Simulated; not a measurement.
## Ti5Si3: Coordination and ⁴⁷Ti quadrupole coupling

Cell: a Materials Project structure (computed, not necessarily an observed phase), taken as it stands.

```cif
data_Ti5Si3
_symmetry_space_group_name_H-M 'P6_3/mcm'
_symmetry_Int_Tables_number 193
_cell_length_a 7.4471
_cell_length_b 7.4471
_cell_length_c 5.1150
_cell_angle_alpha 90.000
_cell_angle_beta 90.000
_cell_angle_gamma 120.000
loop_
_atom_site_label
_atom_site_type_symbol
_atom_site_symmetry_multiplicity
_atom_site_Wyckoff_symbol
_atom_site_fract_x
_atom_site_fract_y
_atom_site_fract_z
Ti1 Ti 4 d 0.3333 0.6667 0.0000
Ti5 Ti 6 g 0.2503 0.0000 0.2500
Si Si 6 g 0.6078 0.0000 0.2500
```

One atom of each set is listed.

All values are calculated (DFT, PBE, plane waves and PAW (field gradients read without the response of the frozen cores, which leaves them typically 4 to 6 % off), scalar-relativistic, 420 eV cutoff, Γ-centred 5×5×7 k-points, Fermi–Dirac smearing 0.05 eV), not measured.

Q(⁴⁷Ti) = 302.0 mb.

**Question.** Order the Ti environments from the weakest to the strongest quadrupole coupling.
A. Ti1: 8 Ti at 2.56–3.12 Å, 6 Si at 2.63 Å
B. Ti5: 5 Si at 2.56–2.77 Å, 10 Ti at 3.12–3.23 Å

**Answer.** A (8.04 MHz, η = 0.00), B (25.6 MHz, η = 0.32).

An axis of threefold or higher order runs through Ti1, so V_zz lies along it and η is zero.

The run finds no gap above 0.1 eV (a metal, or nearly one), so the gradients can move by 10 % or more with the k-mesh.

Run time: the run behind this (16 atoms in its input) took 47 s of wall time on one thread of Intel Xeon Platinum 8259CL (Skylake/Cascade Lake), with a peak memory of 0.74 GiB. Command: `dft run input.yaml --threads 1 --pin off --max-ram 3072MiB --backend cpu --events-out ev --progress --plain --runs-dir out`. The host was shared, so the time is rough. The program was a development build.
